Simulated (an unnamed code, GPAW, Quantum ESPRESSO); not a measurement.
AlIr: programs and potentials compared

```
Ir Al
1.0
     2.99455    0.00000    0.00000
     0.00000    2.99455    0.00000
     0.00000    0.00000    2.99455
Ir Al
1 1
Direct
  0.50000 0.50000 0.50000
  0.00000 0.00000 0.00000
```

The cell comes from a database or a generator and needn't be the stable form of this composition.

Alike in all runs: task band structure; functional LDA; k mesh 9 × 9 × 9; occupations fermi-dirac, width 0.05 eV; no spin polarisation; no spin-orbit coupling. LDA stands for any of its common fits. Pressure is positive in compression and, in plane waves, holds the error of the finite cutoff.

```json
{"program and potentials": "GPAW, the program's PAW data sets (release 1.2.1) made for this functional", "plane-wave cutoff (eV)": "600", "notes": "9 valence electrons an atom on average", "pressure (GPa)": "-5.91"}
{"program and potentials": "Quantum ESPRESSO, PseudoDojo 0.4.1 SR LDA standard", "plane-wave cutoff (eV)": "762", "notes": "10 valence electrons an atom on average", "pressure (GPa)": "-7.66"}
{"program and potentials": "unnamed code, all-electron LAPW, scalar-relativistic", "plane-wave cutoff (eV)": "-", "notes": "-", "pressure (GPa)": "-6.39"}
```

The pressure spans -7.66 (Quantum ESPRESSO, PseudoDojo 0.4.1 SR LDA standard) to -5.91 GPa (GPAW, the program's PAW data sets (release 1.2.1) made for this functional), with all-electron results at -6.39.

Differences between rows come from potentials, basis sets and numerical settings, since the functional is the same but for its coding. Runs on potential files found faulty are left out.

Wall time with 2 atoms in the input: LDA band structure in the unnamed code, 18 s on one thread of Intel Xeon at 2.7 GHz. The hosts were shared, and the unnamed code was a development build. The version of Quantum ESPRESSO was 7.5.
